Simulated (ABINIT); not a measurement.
Runs of ABINIT 10.8.3 (patched build) on TaC. The structure is cubic, space group Fm-3m (No. 225). Conventional cell: a = 4.446 Å, b = 4.446 Å, c = 4.446 Å, α = 90.00°, β = 90.00°, γ = 90.00°. Ta (site symmetry m-3m) is surrounded by 6 C at 2.22 Å. Around C (site symmetry m-3m) lie 6 Ta at 2.22 Å. 

```csv
task,level,potentials or basis,spin,k mesh,mesh quality,gap on the mesh (eV),pressure (GPa),V0 of scaled cells (Å³/atom),B0 (GPa)
band structure,LDA-PZ,JTH PAW LDA v2.0,"SOC, no magnetisation",10 × 10 × 10,not flagged,none,-7.6,-,-
single point,PBEsol,JTH PAW PBE v2.0,off,4 × 4 × 4,coarse,none,0.1,-,-
band structure,RPBE,JTH PAW PBE v2.0,off,10 × 10 × 10,not flagged,none,(a),-,-
equation of state,revPBE+D3(BJ),JTH PAW PBE v2.0,off,10 × 10 × 10,not flagged,-,-,10.88,345
equation of state,revPBE+D3,JTH PAW PBE v2.0,off,10 × 10 × 10,not flagged,-,-,10.95,(b)
```

Alike in all rows: cell as given; cutoff (eV) 544; smearing fermi-dirac 0.05 eV.

**Question.** Fill in the values left out.

**Answer.** (a) 10.8; (b) 340.

Caveats: some runs use coarse meshes; the PAW data sets were made with another functional, which shifts forces and pressure a little (some runs); pressures at fixed basis lie under the slope of the energies (some runs); spin-orbit coupling is left out, which moves the levels of the heavy elements (some runs).

A k mesh can miss the band edges, and rows without SOC leave out spin-orbit coupling on Ta.

A gap of «none» marks a metal or a gap under the smearing width.

Runs at the PBE level aren't shown here.

Wall time of the runs with 2 atoms in the input: PBEsol single point, 12 s; RPBE band structure, 42 s; revPBE+D3 equation of state, 74 s; revPBE+D3(BJ) equation of state, 75 s; LDA-PZ band structure with spin-orbit coupling, 3.4 min. They ran on one thread of Arm Neoverse V1. Launch command: `abinit run.abi > log 2>&1`. The times give a sense of scale, and aren't a controlled comparison. The hosts were shared, so the times are rough.
